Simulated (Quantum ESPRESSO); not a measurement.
# CrN (F-43m) in Quantum ESPRESSO: a series of runs

The runs below take CrN through single point, equation of state, with LDA.

Everything below comes from runs of Quantum ESPRESSO 7.5. Logs are shortened: lines on timing, memory, paths and dates and some standing lists are left out, and cuts for length are marked.

## (1) The crystal as given

Symmetry: F-43m, No. 216, cubic system. The conventional cell has a = 4.400 Å, b = 4.400 Å, c = 4.400 Å, α = 90.00°, β = 90.00°, γ = 90.00°. Around Cr (site symmetry -43m) lie 4 N at 1.91 Å. N (site symmetry -43m) is surrounded by 4 Cr at 1.91 Å.

The cell comes from a database or a generator and needn't be the stable form of this composition.

## (2) Single point, LDA, collinear spin, ferromagnetic start, 10.01 Å³/atom

Input file pw.in:

```
&CONTROL
  calculation = 'scf'
  prefix = 'pwscf'
  outdir = './tmp'
  pseudo_dir = './pseudo'
  tstress = .true.
  disk_io = 'nowf'
/
&SYSTEM
  ibrav = 0
  nat = 2
  ntyp = 2
  ecutwfc = 45
  ecutrho = 360
  nbnd = 19
  occupations = 'smearing'
  smearing = 'fd'
  degauss = 0.00367493
  nspin = 2
  starting_magnetization(1) = 0.2143
  starting_magnetization(2) = 0
/
&ELECTRONS
  conv_thr = 4d-10
  electron_maxstep = 120
  mixing_beta = 0.3
/
ATOMIC_SPECIES
Cr    51.9961 cr_lda_v1.5.uspp.F.UPF
N     14.0070 n_lda_v1.2.uspp.F.UPF
CELL_PARAMETERS angstrom
   0.0000000000    2.1549505535    2.1549505535
   2.1549505535    0.0000000000    2.1549505535
   2.1549505535    2.1549505535    0.0000000000
ATOMIC_POSITIONS crystal
Cr     0.7500000000    0.7500000000    0.7500000000
N      0.0000000000    0.0000000000    0.0000000000
K_POINTS automatic
10 10 10 0 0 0
```

Potentials or basis: GBRV 1.5 LDA.

Run with:

```sh
$ OMP_NUM_THREADS=1 mpirun -n 2 pw.x -nk 2 -in pw.in > pw.out
```

pw.out:

```text
This program is part of the open-source Quantum ESPRESSO suite
     for quantum simulation of materials; please cite
[... 13 lines left out ...]
     --------------------
     sticks:   dense  smooth     PW     G-vecs:    dense   smooth      PW
     Sum         823     421    139                15593     5577    1037

     Using Slab Decomposition

     bravais-lattice index     =            0
     lattice parameter (alat)  =       5.7591  a.u.
     unit-cell volume          =     135.0637 (a.u.)^3
     number of atoms/cell      =            2
     number of atomic types    =            2
     number of electrons       =        19.00
     number of Kohn-Sham states=           19
     kinetic-energy cutoff     =      45.0000  Ry
     charge density cutoff     =     360.0000  Ry
     scf convergence threshold =      4.0E-10
     mixing beta               =       0.3000
     number of iterations used =            8  plain     mixing
     Exchange-correlation= SLA  PZ   NOGX NOGC
                           (   1   1   0   0   0   0   0)

     celldm(1)=   5.759054  celldm(2)=   0.000000  celldm(3)=   0.000000
     celldm(4)=   0.000000  celldm(5)=   0.000000  celldm(6)=   0.000000

     crystal axes: (cart. coord. in units of alat)
               a(1) = (   0.000000   0.707107   0.707107 )
               a(2) = (   0.707107   0.000000   0.707107 )
               a(3) = (   0.707107   0.707107   0.000000 )

     reciprocal axes: (cart. coord. in units 2 pi/alat)
               b(1) = ( -0.707107  0.707107  0.707107 )
               b(2) = (  0.707107 -0.707107  0.707107 )
               b(3) = (  0.707107  0.707107 -0.707107 )

     PseudoPot. # 1 for Cr read from file:
     cr_lda_v1.5.uspp.F.UPF
     Pseudo is Ultrasoft + core correction, Zval = 14.0
     Generated by new atomic code, or converted to UPF format
     Using radial grid of  857 points,  6 beta functions with:
                l(1) =   0
                l(2) =   0
                l(3) =   1
                l(4) =   1
                l(5) =   2
                l(6) =   2
     Q(r) pseudized with  8 coefficients,  rinner =    0.950   0.950   0.950
                                                       0.950   0.950

     PseudoPot. # 2 for N  read from file:
     n_lda_v1.2.uspp.F.UPF
     Pseudo is Ultrasoft + core correction, Zval =  5.0
     Generated by new atomic code, or converted to UPF format
     Using radial grid of  729 points,  4 beta functions with:
                l(1) =   0
                l(2) =   0
                l(3) =   1
                l(4) =   1
     Q(r) pseudized with  8 coefficients,  rinner =    0.900   0.900   0.900

     atomic species   valence    mass     pseudopotential
     Cr               14.00    51.99610     Cr( 1.00)
     N                 5.00    14.00700     N ( 1.00)

     Starting magnetic structure
     atomic species   magnetization
     Cr              0.214
     N               0.000

     24 Sym. Ops. (no inversion) found

   Cartesian axes

     site n.     atom                  positions (alat units)
         1        Cr     tau(   1) = (   1.0606602   1.0606602   1.0606602  )
         2        N      tau(   2) = (   0.0000000   0.0000000   0.0000000  )

     number of k points=    47  Fermi-Dirac smearing, width (Ry)=  0.0037
                       cart. coord. in units 2pi/alat
        k(    1) = (   0.0000000   0.0000000   0.0000000), wk =   0.0010000
        k(    2) = (   0.0707107   0.0707107  -0.0707107), wk =   0.0080000
        k(    3) = (   0.1414214   0.1414214  -0.1414214), wk =   0.0080000
        k(    4) = (   0.2121320   0.2121320  -0.2121320), wk =   0.0080000
        k(    5) = (   0.2828427   0.2828427  -0.2828427), wk =   0.0080000
        k(    6) = (  -0.3535534  -0.3535534   0.3535534), wk =   0.0040000
[... 39 lines left out ...]
        k(   46) = (  -0.0707107  -0.3535534   0.6363961), wk =   0.0240000
        k(   47) = (  -0.7071068   0.2828427   0.0000000), wk =   0.0120000

     Dense  grid:    15593 G-vectors     FFT dimensions: (  36,  36,  36)

     Smooth grid:     5577 G-vectors     FFT dimensions: (  25,  25,  25)

     Check: negative core charge=   -0.000009
     Generating pointlists ...
     new r_m :   0.2526 (alat units)  1.4548 (a.u.) for type    1
     new r_m :   0.2526 (alat units)  1.4548 (a.u.) for type    2

     Initial potential from superposition of free atoms

     starting charge      18.0000, renormalised to      19.0000

     negative rho (up, down):  4.224E-04 2.713E-04
     Starting wfcs are   14 randomized atomic wfcs +    5 random wfcs

     Self-consistent Calculation

     iteration #  1     ecut=    45.00 Ry     beta= 0.30
     Davidson diagonalization with overlap
     ethr =  1.00E-02,  avg # of iterations =  5.2

     negative rho (up, down):  4.202E-04 4.673E-04

     total energy              =    -195.14048272 Ry
     estimated scf accuracy    <       2.35616296 Ry

[... 42 lines left out ...]

   -57.6022 -29.3164 -29.2540 -29.2540  -1.7699   7.9962   8.7495   8.7495
    13.4213  13.4213  17.3552  18.6285  18.6285  19.4530  26.8344  30.5791
    30.5791  34.9017  35.0914

          k = 0.2121 0.2121-0.2121 (   682 PWs)   bands (ev):
[... 155 lines left out ...]
          k = 0.0000-0.5657 0.5657 (   688 PWs)   bands (ev):

   -57.5783 -29.4256 -29.3483 -29.3099  -0.3361   7.3635  10.0494  10.0573
    12.1426  13.9546  14.5974  16.0303  16.0379  23.3252  26.1778  28.9746
    31.1632  32.7953  40.0733

          k =-0.7071 0.0000 0.0000 (   692 PWs)   bands (ev):

   -57.5780 -29.4463 -29.3198 -29.3198  -0.3141   6.9355  10.3321  10.3321
    12.3360  14.2576  15.2076  15.3870  15.3870  22.7882  26.2422  29.7880
    31.9758  31.9758  38.5511

          k = 0.2828 0.1414 0.0000 (   685 PWs)   bands (ev):

   -57.5973 -29.3372 -29.2786 -29.2621  -1.4782   7.7434   8.9119   8.9668
    12.9879  13.7407  17.2244  17.5972  18.4737  20.2219  26.9456  28.9876
    31.6821  31.8769  37.0125

          k = 0.3536 0.2121-0.0707 (   688 PWs)   bands (ev):

   -57.5907 -29.3827 -29.2963 -29.2711  -1.0735   7.6847   8.9493   9.1807
    13.0436  13.9044  15.8496  17.1103  18.0831  21.6427  25.6879  28.7746
    30.9610  33.5741  37.5560

          k =-0.2828-0.4243 0.5657 (   692 PWs)   bands (ev):

   -57.5853 -29.4206 -29.3071 -29.2806  -0.7449   7.8295   8.9079   9.3298
    13.3294  13.9368  14.7417  16.7562  17.5282  22.9083  24.7494  28.9208
    30.3563  35.2847  37.5791

          k =-0.2121-0.3536 0.4950 (   684 PWs)   bands (ev):
[... 65 lines left out ...]
          k =-0.0707-0.3536 0.6364 (   696 PWs)   bands (ev):

   -57.5787 -29.4048 -29.3618 -29.3127  -0.3672   7.8714   9.1821  10.2074
    12.2800  13.6369  14.5913  15.7604  16.7999  24.0528  25.8697  28.5364
    29.6189  36.6277  36.8277

          k =-0.7071 0.2828 0.0000 (   700 PWs)   bands (ev):

   -57.5780 -29.4102 -29.3562 -29.3210  -0.3229   7.6848   9.4725  10.3756
    12.1291  13.5860  14.5725  15.6084  16.6681  23.8760  26.3361  28.9435
    29.2388  35.2992  38.5128

 ------ SPIN DOWN ----------

          k = 0.0000 0.0000 0.0000 (   701 PWs)   bands (ev):

   -56.2414 -27.9171 -27.9171 -27.9171  -2.2478   8.8392   8.8392   8.8392
    14.8359  14.8359  17.5550  19.6087  19.6087  19.6087  30.5094  30.5094
    30.5094  34.9512  36.7460

          k = 0.0707 0.0707-0.0707 (   685 PWs)   bands (ev):

   -56.2389 -27.9393 -27.9202 -27.9202  -2.1112   8.6509   8.9066   8.9066
    14.7774  14.7774  17.9543  19.3516  19.5466  19.5466  29.2038  30.6899
    30.6899  35.0979  36.0301

          k = 0.1414 0.1414-0.1414 (   691 PWs)   bands (ev):

   -56.2323 -27.9970 -27.9285 -27.9285  -1.7469   8.2608   9.0729   9.0729
    14.6961  14.6961  17.9416  19.3072  19.3072  19.6869  27.0752  30.9574
    30.9574  35.2351  35.5196

          k = 0.2121 0.2121-0.2121 (   682 PWs)   bands (ev):
[... 155 lines left out ...]
          k = 0.0000-0.5657 0.5657 (   688 PWs)   bands (ev):

   -56.2066 -28.1170 -28.0309 -27.9891  -0.3191   7.6414  10.1297  10.2712
    12.8447  15.2085  15.5413  16.9703  17.0863  23.8593  26.4913  29.2505
    31.4289  33.1810  40.2425

          k =-0.7071 0.0000 0.0000 (   692 PWs)   bands (ev):

   -56.2063 -28.1395 -27.9999 -27.9999  -0.2974   7.2113  10.4939  10.4939
    12.9562  15.6711  16.2036  16.2655  16.2655  23.3904  26.6304  30.1907
    32.1972  32.1972  38.7068

          k = 0.2828 0.1414 0.0000 (   685 PWs)   bands (ev):

   -56.2271 -28.0199 -27.9552 -27.9373  -1.4568   8.0068   9.2127   9.2755
    14.1453  15.0654  17.8023  18.3825  19.2257  20.4245  27.2292  29.3193
    32.0798  32.2819  37.3864

          k = 0.3536 0.2121-0.0707 (   688 PWs)   bands (ev):

   -56.2199 -28.0697 -27.9746 -27.9471  -1.0544   7.9139   9.2456   9.4848
    14.1578  15.2099  16.4969  17.9097  18.8785  21.8671  25.9623  29.1313
    31.3664  33.9766  37.9205

          k =-0.2828-0.4243 0.5657 (   692 PWs)   bands (ev):

   -56.2142 -28.1111 -27.9863 -27.9574  -0.7271   8.0159   9.2026   9.6343
    14.3873  15.0684  15.6542  17.5510  18.3428  23.1592  25.0214  29.2979
    30.7525  35.6662  37.9746

          k =-0.2121-0.3536 0.4950 (   684 PWs)   bands (ev):
[... 65 lines left out ...]
          k =-0.0707-0.3536 0.6364 (   696 PWs)   bands (ev):

   -56.2071 -28.0945 -28.0455 -27.9922  -0.3500   8.1558   9.3494  10.3573
    12.9840  14.6392  15.7887  16.7711  17.8105  24.4941  26.1329  28.8367
    29.9237  37.0420  37.2297

          k =-0.7071 0.2828 0.0000 (   700 PWs)   bands (ev):

   -56.2063 -28.1003 -28.0395 -28.0012  -0.3058   7.9704   9.6256  10.5067
    12.7679  14.6025  15.8459  16.5802  17.7162  24.3457  26.6214  29.2294
    29.5376  35.6894  38.9183

     the Fermi energy is    14.5353 ev

!    total energy              =    -195.72250613 Ry
     estimated scf accuracy    <          3.9E-10 Ry
     smearing contrib. (-TS)   =      -0.00108243 Ry
     internal energy E=F+TS    =    -195.72142371 Ry

     The total energy is F=E-TS. E is the sum of the following terms:
     one-electron contribution =     -78.93652261 Ry
     hartree contribution      =      48.94266061 Ry
     xc contribution           =     -27.53356171 Ry
     ewald contribution        =    -138.19400000 Ry

     total magnetization       =     1.25 Bohr mag/cell
     absolute magnetization    =     1.40 Bohr mag/cell

     convergence has been achieved in  14 iterations

     Computing stress (Cartesian axis) and pressure

     negative rho (up, down):  0.000E+00 6.446E-04
          total   stress  (Ry/bohr**3)                   (kbar)     P=      -72.93
  -0.00049576   0.00000000   0.00000000          -72.93        0.00        0.00
   0.00000000  -0.00049576  -0.00000000            0.00      -72.93       -0.00
   0.00000000  -0.00000000  -0.00049576            0.00       -0.00      -72.93

=------------------------------------------------------------------------------=
   JOB DONE.
=------------------------------------------------------------------------------=
```

Run time: 13 s. Hardware: 2 MPI ranks of Intel Xeon Platinum 8259CL at 2.50GHz (Skylake/Cascade Lake), shared host; peak memory 0.18 GiB.

Results:

| Property | Result |
| --- | --- |
| Free energy | -2662.9404 eV |
| Pressure | -7.3 GPa |
| Band gap on the k mesh | none (metal or under the smearing width) |
| Net moment | 1.25 μB per cell |
| Absolute moment | 1.40 μB per cell |
| Site moments | Cr +1.06; N -0.07 μB |
| Valence electrons inside the program's atomic spheres | Cr 10.64; N 4.04 |

Caveat: a cell with one magnetic atom can't hold antiferromagnetic order, which such compounds often take.

## (3) Single point, LDA, collinear spin, ferromagnetic start, 10.22 Å³/atom

Changes to pw.in since step 2:

```diff
@@ -31,5 +31,5 @@
 CELL_PARAMETERS angstrom
-   0.0000000000    2.1549505535    2.1549505535
-   2.1549505535    0.0000000000    2.1549505535
-   2.1549505535    2.1549505535    0.0000000000
+   0.0000000000    2.1701267616    2.1701267616
+   2.1701267616    0.0000000000    2.1701267616
+   2.1701267616    2.1701267616    0.0000000000
 ATOMIC_POSITIONS crystal
```

Potentials or basis: GBRV 1.5 LDA.

Run with:

```sh
$ OMP_NUM_THREADS=1 mpirun -n 2 pw.x -nk 2 -in pw.in > pw.out
```

Wall time 14 s (2 MPI ranks of Intel Xeon Platinum 8259CL at 2.50GHz (Skylake/Cascade Lake), shared host); peak memory 0.18 GiB.

It converged, with:

```
Free energy                                           : -2662.9162 eV
Pressure                                              : -11.0 GPa
Band gap on the k mesh                                : none (metal or under the smearing width)
Net moment                                            : 1.40 μB per cell
Absolute moment                                       : 1.57 μB per cell
Site moments                                          : Cr +1.19; N -0.07 μB
Valence electrons inside the program's atomic spheres : Cr 10.67; N 4.06
```

Caveat: a cell with one magnetic atom can't hold antiferromagnetic order, which such compounds often take.

## (4) Single point, LDA, collinear spin, ferromagnetic start, 10.43 Å³/atom

Changes to pw.in since step 3:

```diff
@@ -31,5 +31,5 @@
 CELL_PARAMETERS angstrom
-   0.0000000000    2.1701267616    2.1701267616
-   2.1701267616    0.0000000000    2.1701267616
-   2.1701267616    2.1701267616    0.0000000000
+   0.0000000000    2.1850936260    2.1850936260
+   2.1850936260    0.0000000000    2.1850936260
+   2.1850936260    2.1850936260    0.0000000000
 ATOMIC_POSITIONS crystal
```

Run with:

```sh
$ OMP_NUM_THREADS=1 mpirun -n 2 pw.x -nk 2 -in pw.in > pw.out
```

Wall time 13 s (2 MPI ranks of Intel Xeon Platinum 8259CL at 2.50GHz (Skylake/Cascade Lake), shared host); peak memory 0.18 GiB.

The run converged. Its results:

- Free energy: -2662.8831 eV
- Pressure: -14.1 GPa
- Band gap on the k mesh: none (metal or under the smearing width)
- Net moment: 1.56 μB per cell
- Absolute moment: 1.74 μB per cell
- Site moments: Cr +1.32; N -0.08 μB
- Valence electrons inside the program's atomic spheres: Cr 10.71; N 4.08

Caveat: a cell with one magnetic atom can't hold antiferromagnetic order, which such compounds often take.

## (5) Single point, LDA, collinear spin, ferromagnetic start, 10.65 Å³/atom

Changes to pw.in since step 4:

```diff
@@ -31,5 +31,5 @@
 CELL_PARAMETERS angstrom
-   0.0000000000    2.1850936260    2.1850936260
-   2.1850936260    0.0000000000    2.1850936260
-   2.1850936260    2.1850936260    0.0000000000
+   0.0000000000    2.1998582200    2.1998582200
+   2.1998582200    0.0000000000    2.1998582200
+   2.1998582200    2.1998582200    0.0000000000
 ATOMIC_POSITIONS crystal
```

Run with:

```sh
$ OMP_NUM_THREADS=1 mpirun -n 2 pw.x -nk 2 -in pw.in > pw.out
```

Run time: 13 s. Hardware: 2 MPI ranks of Intel Xeon Platinum 8259CL at 2.50GHz (Skylake/Cascade Lake), shared host; peak memory 0.18 GiB.

It converged, with:

```yaml
Free_energy: -2662.8416 eV
Pressure: -17.3 GPa
Band_gap_on_the_k_mesh: none (metal or under the smearing width)
Net_moment: 1.67 μB per cell
Absolute_moment: 1.86 μB per cell
Site_moments: Cr +1.41; N -0.08 μB
Valence_electrons_inside_the_program's_atomic_spheres: Cr 10.74; N 4.10
```

Caveat: a cell with one magnetic atom can't hold antiferromagnetic order, which such compounds often take.

## (6) Single point, LDA, collinear spin, ferromagnetic start, 10.86 Å³/atom

Changes to pw.in since step 5:

```diff
@@ -31,5 +31,5 @@
 CELL_PARAMETERS angstrom
-   0.0000000000    2.1998582200    2.1998582200
-   2.1998582200    0.0000000000    2.1998582200
-   2.1998582200    2.1998582200    0.0000000000
+   0.0000000000    2.2144272421    2.2144272421
+   2.2144272421    0.0000000000    2.2144272421
+   2.2144272421    2.2144272421    0.0000000000
 ATOMIC_POSITIONS crystal
```

Potentials or basis: GBRV 1.5 LDA.

Run with:

```sh
$ OMP_NUM_THREADS=1 mpirun -n 2 pw.x -nk 2 -in pw.in > pw.out
```

Wall time 13 s (2 MPI ranks of Intel Xeon Platinum 8259CL at 2.50GHz (Skylake/Cascade Lake), shared host); peak memory 0.18 GiB.

Results (log left out):

- Free energy: -2662.7921 eV
- Pressure: -20.1 GPa
- Band gap on the k mesh: none (metal or under the smearing width)
- Net moment: 1.77 μB per cell
- Absolute moment: 1.97 μB per cell
- Site moments: Cr +1.50; N -0.09 μB
- Valence electrons inside the program's atomic spheres: Cr 10.77; N 4.12

Caveat: a cell with one magnetic atom can't hold antiferromagnetic order, which such compounds often take.

## (7) Single point, LDA, collinear spin, ferromagnetic start, 11.07 Å³/atom

Changes to pw.in since step 6:

```diff
@@ -31,5 +31,5 @@
 CELL_PARAMETERS angstrom
-   0.0000000000    2.2144272421    2.2144272421
-   2.2144272421    0.0000000000    2.2144272421
-   2.2144272421    2.2144272421    0.0000000000
+   0.0000000000    2.2288070427    2.2288070427
+   2.2288070427    0.0000000000    2.2288070427
+   2.2288070427    2.2288070427    0.0000000000
 ATOMIC_POSITIONS crystal
```

Run with:

```sh
$ OMP_NUM_THREADS=1 mpirun -n 2 pw.x -nk 2 -in pw.in > pw.out
```

Wall time 12 s (2 MPI ranks of Intel Xeon Platinum 8259CL at 2.50GHz (Skylake/Cascade Lake), shared host); peak memory 0.18 GiB.

The run converged. Its results:

| Quantity | Value |
| --- | --- |
| Free energy | -2662.7356 eV |
| Pressure | -22.7 GPa |
| Band gap on the k mesh | none (metal or under the smearing width) |
| Net moment | 1.86 μB per cell |
| Absolute moment | 2.07 μB per cell |
| Site moments | Cr +1.58; N -0.09 μB |
| Valence electrons inside the program's atomic spheres | Cr 10.80; N 4.13 |

Caveat: a cell with one magnetic atom can't hold antiferromagnetic order, which such compounds often take.

## (8) Single point, LDA, collinear spin, ferromagnetic start, 11.28 Å³/atom

Changes to pw.in since step 7:

```diff
@@ -31,5 +31,5 @@
 CELL_PARAMETERS angstrom
-   0.0000000000    2.2288070427    2.2288070427
-   2.2288070427    0.0000000000    2.2288070427
-   2.2288070427    2.2288070427    0.0000000000
+   0.0000000000    2.2430036486    2.2430036486
+   2.2430036486    0.0000000000    2.2430036486
+   2.2430036486    2.2430036486    0.0000000000
 ATOMIC_POSITIONS crystal
```

Run with:

```sh
$ OMP_NUM_THREADS=1 mpirun -n 2 pw.x -nk 2 -in pw.in > pw.out
```

Run time: 12 s. Hardware: 2 MPI ranks of Intel Xeon Platinum 8259CL at 2.50GHz (Skylake/Cascade Lake), shared host; peak memory 0.2 GiB.

The run converged. Its results:

* Free energy: -2662.6722 eV
* Pressure: -25.3 GPa
* Band gap on the k mesh: none (metal or under the smearing width)
* Net moment: 1.92 μB per cell
* Absolute moment: 2.13 μB per cell
* Site moments: Cr +1.63; N -0.10 μB
* Valence electrons inside the program's atomic spheres: Cr 10.83; N 4.15

Caveat: a cell with one magnetic atom can't hold antiferromagnetic order, which such compounds often take.

## (9) Equation of state, LDA, collinear spin, ferromagnetic start

Potentials or basis: GBRV 1.5 LDA.

No new run: the results of the series are fitted here.

What came out:

- Equilibrium volume: 9.60 Å³/atom (rough: see the caveat)
- Bulk modulus: 186 GPa (rough)

Energy against volume, from the lowest point:
| volume (Å³/atom) | energy (meV/atom) |
| --- | --- |
| 10.007 | 0.00 |
| 10.220 | 12.10 |
| 10.433 | 28.63 |
| 10.646 | 49.36 |
| 10.859 | 74.12 |
| 11.072 | 102.36 |
| 11.285 | 134.07 |

Caveat: the fit is doubtful: noisy points or a state that changes with volume; the minimum lies near or beyond the end of the volumes run.
